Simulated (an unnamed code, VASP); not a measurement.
**One calculation of CdS, two programs**

INCAR

```
SYSTEM = CdS
PREC = Accurate ; ENCUT = 600
EDIFF = 1E-7 ; ISMEAR = -1
SIGMA = 0.05 ; LREAL = .False.
LASPH = .True. ; NELM = 80
ALGO = Normal ; ISIF = 3
LWAVE = .False. ; LCHARG = .False.
GGA = RP ; IVDW = 12
IBRION = 2 ; NSW = 60
EDIFFG = -0.01
```

File KPOINTS:

```
Automatic mesh
0
Gamma
  8 8 8
  0 0 0
```

POSCAR

```
CdS
1.0
    0.0000000000      2.7532440000      2.7532440000
    2.7532440000      0.0000000000      2.7532440000
    2.7532440000      2.7532440000      0.0000000000
Cd S
1 1
Direct
    0.0000000000      0.0000000000      0.0000000000
    0.5000000000      0.5000000000      0.5000000000
```

input.yaml

```yaml
crystal:
  lattice:
    - [0.0, 2.753244, 2.753244]
    - [2.753244, 0.0, 2.753244]
    - [2.753244, 2.753244, 0.0]
  atoms:
    - { symbol: Cd, position: [0.0, 0.0, 0.0] }
    - { symbol: S, position: [0.5, 0.5, 0.5] }
hamiltonian:
  xc: rpbe
  pseudopotentials: { kind: paw }
  dispersion: d3bj
kpoints:
  mp_grid: { grid: [8, 8, 8] }
scf:
  occupations: { method: fermi_dirac, width: 0.05 }
output:
  forces: true
  stress: true
  eigenvalues: true
  write_density: true
  write_potential: true
  elf: true
  volumetric_format: npy
relax:
  f_tol: 0.01
  max_steps: 40
  cell: { stress_tol: 0.05 }
```

Measurements of this composition are mostly on another form, of space group No. 186.

Alike in both runs: task relaxation of cell and atoms; functional RPBE; dispersion D3(BJ); k mesh 8 × 8 × 8; occupations fermi-dirac, width 0.05 eV; no spin polarisation.

|  | VASP | unnamed code |
| --- | --- | --- |
| version | VASP 6.6.1 | unnamed code |
| potentials or method | VASP PAW PBE potentials, release 64 (Cd, S) | unnamed-code PAW |
| plane-wave cutoff (eV) | 600 | 420 |
| valence electrons in the cell | 18 | 26 |

The unnamed code gave:

```
gap on the k mesh at the Fermi level, each at its own relaxed structure (eV) : 0.31
relaxed volume (Å³/atom)                                                     : 17.48
relaxed cell length with the largest relative difference (Å)                 : 3.670
energy change over the relaxation (meV/atom)                                 : -169
```

Q: Estimate VASP's values.

A: gap on the k mesh at the Fermi level, each at its own relaxed structure (eV): 0.30; relaxed volume (Å³/atom): 17.59; relaxed cell length with the largest relative difference (Å): 3.678; energy change over the relaxation (meV/atom): -158.

The two sets of potentials don't hold the same shells in valence.

Caveats: the volume moved by over 15 %; the PAW data sets were made with another functional, which shifts forces and pressure a little (VASP); the plane-wave basis is chosen anew once the cell has moved, so the energies of steps on either side of that aren't comparable (unnamed code); the PAW data sets come from PBE, with cores solved anew for the run's functional, which leaves a small shift of forces and pressure (unnamed code).

Run times:

- unnamed code: 4.7 s of wall time on 2 threads of an Arm Neoverse V1, started by `dft run input.yaml --threads 2 --pin off --max-ram 5632MiB --backend cpu --events-out ev --progress --plain --runs-dir out`.

Each run was timed once on a host shared with other jobs, which can slow it. The unnamed code's time covers its whole relaxation, of 6 steps. The unnamed code was a development build. These times show the scale of the cost.
